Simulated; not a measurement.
## Lattice dynamics at Γ of B₂O₃ (Cmc2_1)

Perturbation theory with PBEsol on the PBEsol cell, ground state and force constants on a 6×6×6 mesh. The values are computed, spin-unpolarised, and not measurements.

It is orthorhombic, Cmc2_1 (No. 36); conventional cell a = 7.826 Å, b = 4.625 Å, c = 4.135 Å, 7.48 Å³ an atom. Around B lie 4 O at 1.38–1.51 Å; around O lie 2 B at 1.38 Å; around O lie 3 B at 1.50–1.51 Å.

```
CELL_PARAMETERS angstrom
3.91320 -2.31229 0.00000
3.91320 2.31229 0.00000
0.00000 0.00000 4.13475
ATOMIC_POSITIONS crystal
B 0.32395 0.00634 0.43231
B 0.67605 0.99366 0.93231
B 0.00634 0.32395 0.93231
B 0.99366 0.67605 0.43231
O 0.24477 0.75523 0.49995
O 0.75523 0.24477 0.99995
O 0.66029 0.92084 0.58142
O 0.33971 0.07916 0.08142
O 0.92084 0.66029 0.08142
O 0.07916 0.33971 0.58142
```

Optical modes without the longitudinal term:
```tsv
ω (cm⁻¹)	degeneracy	IR intensity, summed over the level ((D/Å)²/amu)
278	1	0.01
287	1	0.25
322	1	0.36
374	1	0.00
437	1	0.07
506	1	2.71
538	1	0.00
568	1	0.48
576	1	5.34
658	1	0.00
685	1	10.25
692	1	1.21
770	1	4.39
805	1	0.10
808	1	0.00
842	1	65.21
849	1	0.00
864	1	64.44
865	1	20.88
903	1	0.17
947	1	0.00
983	1	25.96
1037	1	0.06
1102	1	3.58
1178	1	4.65
1241	1	0.00
1242	1	52.56
```

The zone-centre optical frequencies run from 278 to 1242 cm⁻¹, none imaginary (the rest of the zone wasn't tested). With the long-range field the highest mode reaches 1513 cm⁻¹. Of the real levels 20 are infrared active, the strongest at 842 cm⁻¹.

The clamped-ion dielectric constant comes out as 3.12, 2.97 and 3.02 along x, y and z. With the ions relaxed, ε⁰ is 6.3, 6.2 and 6.3 along x, y and z. Born charges, averaged over directions: B +2.59, O -1.73 e.

For comparison, on the r2SCAN cell the mean ε∞ is 2.89 with r2SCAN (ground state on 6×6×6; least gap 9.36 eV), 3.01 with PBE.

Time and hardware: 8 timed runs behind this took 8.6 s to 2.1 min of wall time each (median 39 s), on 4 threads of Intel Xeon at 2.7 GHz. Among them: PBE band structure (10 atoms), 8.6 s; r2SCAN single point (10 atoms), 8.6 s; PBEsol relaxation (10 atoms), 23 s; PBE relaxation (10 atoms), 36 s; r2SCAN relaxation (10 atoms), 43 s; PBEsol phonon run, 2.1 min. Launch command: `dft run input.yaml --threads 4 --pin off --max-ram 7372MiB --backend cpu --events-out ev --progress --plain --runs-dir out`. This isn't a like-for-like benchmark. The hosts were shared with other jobs. The program was a development build.
